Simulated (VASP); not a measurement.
# GaN (I4mm) in VASP: notebook, part 2 of 2

VASP 6.6.1.

## (3) Single point, PBEsol (atom 1 (Ga) moved by (-0.150, -0.150) A along x and y)

Input file INCAR:

```
PREC     = Accurate       # precision mode
ENCUT    = 520            # plane-wave cutoff, eV
EDIFF    = 1E-6           # SCF threshold, eV
ISMEAR   = 0              # smearing method
SIGMA    = 0.03           # smearing width, eV
LREAL    = False          # projectors in reciprocal space
LASPH    = True           # aspherical terms in the spheres
NELM     = 80             # most SCF steps
ALGO     = Fast           # electronic algorithm
ISIF     = 2              # what is computed and relaxed
LWAVE    = False          # write WAVECAR
LCHARG   = True           # write CHGCAR
GGA      = PS             # functional
LELF     = True           # ELF
LVHAR    = True         
NBANDS   = 16             # bands
```

Input file KPOINTS:

```
Automatic mesh
0
Gamma
  14 14 14
```

Input file POSCAR:

```
GaN
1.0
    0.0000000000      2.1352350000      2.1352350000
    2.1352350000      0.0000000000      2.1352350000
    2.1352350000      2.1352350000      0.0000000000
Ga N
1 1
Direct
    0.0000000000      0.0000000000     -0.0702498788
    0.5000000000      0.5000000000      0.5000000000
```

Potentials or basis: VASP PAW PBE potentials, release 64 (Ga_d, N).

Command:

```
cat potpaw_PBE.64/Ga_d/POTCAR potpaw_PBE.64/N/POTCAR > POTCAR
mpirun -np 1 vasp_std > vasp.out
```

OUTCAR:

```text
PREC = Accurate
   ENCUT = 520
   EDIFF = 1E-6
   ISMEAR = 0
   LREAL = False
   LASPH = True
   NELM = 80
   ISIF = 2
   GGA = PS

 ion  position               nearest neighbor table
   1  0.000  0.000  0.930-   2 1.99   2 1.99   2 2.15   2 2.15   2 2.29   2 2.29
   2  0.500  0.500  0.500-   1 1.99   1 1.99   1 2.15   1 2.15   1 2.29   1 2.29

  LATTYP: Found a face centered cubic cell.
 ALAT       =     4.2704700000

  Lattice vectors:

 A1 = (   0.0000000000,   2.1352350000,   2.1352350000)
 A2 = (   2.1352350000,   0.0000000000,   2.1352350000)
[... 628 lines left out ...]
      5      -6.4657      2.00000
      6      -6.4336      2.00000
[... 8 lines left out ...]
     15      24.3214      0.00000
     16      25.5059      0.00000

 [... further k-points ...]
[... 5 lines left out ...]
  --------------------------------------------------------------------------------------
  -------------------------------------------------------------------------------------
  Total        0.0279564      0.0279564     -1.0630326      0.0141432      0.0000000      0.0000000
  in kB        2.3005164      2.3005164    -87.4762444      1.1638350      0.0000000      0.0000000
  external PRESSURE =     -27.6250705 kB  Pullay stress =       0.0000000 kB

 VOLUME and BASIS-vectors are now :
 -----------------------------------------------------------------------------
  energy-cutoff  :      520.00
  volume of cell :       19.47
      direct lattice vectors                 reciprocal lattice vectors
     0.000000000  2.135235000  2.135235000    -0.234166263  0.234166263  0.234166263
     2.135235000  0.000000000  2.135235000     0.234166263 -0.234166263  0.234166263
     2.135235000  2.135235000  0.000000000     0.234166263  0.234166263 -0.234166263

 POSITION                                       TOTAL-FORCE (eV/Angst)
 -----------------------------------------------------------------------------------
      1.98524      1.98524      0.00000         0.327285      0.327285      0.000000
      2.13524      2.13524      2.13524        -0.327285     -0.327285      0.000000
 -----------------------------------------------------------------------------------
    total drift:                                0.002629      0.002629      0.000000

  FREE ENERGIE OF THE ION-ELECTRON SYSTEM (eV)
  ---------------------------------------------------
  free  energy   TOTEN  =       -12.2032829487 eV

  energy  without entropy=      -12.2032829487  energy(sigma->0) =      -12.20328295
```

stdout:

```text
POSCAR found type information on POSCAR GaN
 POSCAR found :  2 types and       2 ions
 scaLAPACK will be used
 -----------------------------------------------------------------------------
|                                                                             |
|                                                                             |
|     You enforced a specific xc type in the INCAR file but a different       |
|     I HOPE YOU KNOW WHAT YOU ARE DOING!                                     |
|                                                                             |
 -----------------------------------------------------------------------------

 LDA part: xc-table for (Slater+PW92), standard interpolation
 POSCAR, INCAR and KPOINTS ok, starting setup
 FFT: planning ... GRIDC
 FFT: planning ... GRID_SOFT
 FFT: planning ... GRID
 WAVECAR not read
 entering main loop
```

Wall time 41 s (1 thread of Intel Xeon 6975P-C (Granite Rapids), shared host); peak memory 0.24 GiB.

Results:

| Item | Value |
| --- | --- |
| Free energy | -12.2033 eV |
| Pressure | -2.8 GPa |
| Largest force | 0.463 eV/Å |
| Band gap on the k mesh | 0.39 eV, indirect (least direct gap 2.25 eV) |

Forces on the atoms (eV/Å):
```
Ga   0.327  0.327  0.000
N   -0.327 -0.327  0.000
```

Caveat: the PAW data sets were made with another functional, which shifts forces and pressure a little.

## (4) Single point, PBEsol (atom 1 (Ga) moved by (-0.150, +0.000) A along x and y)

Input file INCAR:

```
SYSTEM = GaN
ALGO = Normal ; EDIFF = 1E-6
ENCUT = 520 ; GGA = PS
ISIF = 2 ; ISMEAR = 0
LASPH = .TRUE. ; LCHARG = .TRUE.
LELF = .TRUE. ; LREAL = .FALSE.
LVHAR = .TRUE. ; LWAVE = .FALSE.
NBANDS = 16 ; NELM = 80
PREC = Accurate ; SIGMA = 0.03
```

Input file KPOINTS:

```
k-points
0
G
  14 14 14
  0 0 0
```

POSCAR, as its differences from that of step 3:

```diff
@@ -8,3 +8,3 @@
 Direct
-    0.0000000000      0.0000000000     -0.0702498788
+    0.0351249394     -0.0351249394     -0.0351249394
     0.5000000000      0.5000000000      0.5000000000
```

Command:

```
cat potpaw_PBE.64/Ga_d/POTCAR potpaw_PBE.64/N/POTCAR > POTCAR
mpirun -np 1 vasp_std > vasp.out
```

Run time: 21 s. Hardware: 1 thread of Intel Xeon 6975P-C (Granite Rapids), shared host; peak memory 0.2 GiB.

Results (log left out):

| Property | Result |
| --- | --- |
| Free energy | -12.2216 eV |
| Pressure | -4.8 GPa |
| Largest force | 0.402 eV/Å |
| Band gap on the k mesh | 0.34 eV, indirect (least direct gap 2.32 eV) |

Forces in eV/Å, atoms in the order of the input:
```
Ga   0.402  0.000  0.000
N   -0.402  0.000  0.000
```

Stress tensor (GPa, compression positive):
```
 1.41  0.00  0.00
 0.00 -7.94  0.00
 0.00  0.00 -7.94
```

Levels at points of the mesh, in eV from the valence-band top:
| k point | band 7 | band 8 | band 9 | band 10 | band 11 | band 12 |
| --- | --- | --- | --- | --- | --- | --- |
| (0.00, 0.00, 0.00) | -0.52 | -0.44 | -0.44 | 1.88 | 13.87 | 13.87 |
| (0.50, 0.00, 0.00) | -8.15 | -0.27 | -0.19 | 4.52 | 8.46 | 8.85 |
| (0.50, 0.50, 0.00) | -6.96 | -2.97 | -2.89 | 0.34 | 7.46 | 11.55 |
| (0.00, 0.50, 0.50) | -7.01 | -2.97 | -2.97 | 0.38 | 7.65 | 11.64 |

Caveat: the PAW data sets were made with another functional, which shifts forces and pressure a little. A k mesh can miss the band edges.

## (5) The runs side by side

```csv
cell,gap on the mesh (eV),pressure (GPa),largest force (eV/Å)
"atom 1 (Ga) moved by (-0.300, +0.000) A along x and y",0.37,3.3,1.85
"atom 1 (Ga) moved by (-0.150, -0.150) A along x and y",0.39,-2.8,0.46
"atom 1 (Ga) moved by (-0.150, +0.000) A along x and y",0.34,-4.8,0.40
```

Alike in all rows: task single point; level PBEsol; potentials or basis VASP PAW PBE potentials, release 64 (Ga_d, N); no spin polarisation; k mesh 14 × 14 × 14; cutoff (eV) 520; smearing gaussian 0.03 eV.

Caveats: the PAW data sets were made with another functional, which shifts forces and pressure a little.

Total energies depend on the potentials used, so only differences within one code and one set of settings carry meaning.
